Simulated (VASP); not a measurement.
Input of a VASP 6.6.1 run:

File INCAR:

```
PREC = Accurate ; ENCUT = 520
EDIFF = 1E-6 ; ISMEAR = 0
SIGMA = 0.023 ; LREAL = False
LASPH = True ; NELM = 80
ALGO = Normal ; ISIF = 2
LWAVE = False ; LCHARG = False
GGA = PE
```

The input KPOINTS:

```
Automatic mesh
0
Gamma
  8 8 8
```

File POSCAR:

```
InTe
1.0
    0.0000000000      3.0800000000      3.0800000000
    3.0800000000      0.0000000000      3.0800000000
    3.0800000000      3.0800000000      0.0000000000
Te In
1 1
Direct
    0.5000000000      0.5000000000      0.5000000000
    0.0000000000      0.0000000000      0.0000000000
```

Potentials or basis: VASP PAW PBE potentials, release 64 (Te, In_d).

Command:

```console
$ cat potpaw_PBE.64/Te/POTCAR potpaw_PBE.64/In_d/POTCAR > POTCAR
$ mpirun -np 1 vasp_std > vasp.out
```

Problem. Estimate the band gap on the k mesh.

Solution. None (metal or under the smearing width).

Problem. What does it give for the pressure?

Solution. 3.0 GPa.

Spin-orbit coupling is left out, which matters for the levels of Te.

Run time: the PBE single point behind this (2 atoms in its input) took 13 s of wall time on one MPI rank of Intel Xeon Platinum 8375C (Ice Lake). The host was shared with other jobs.
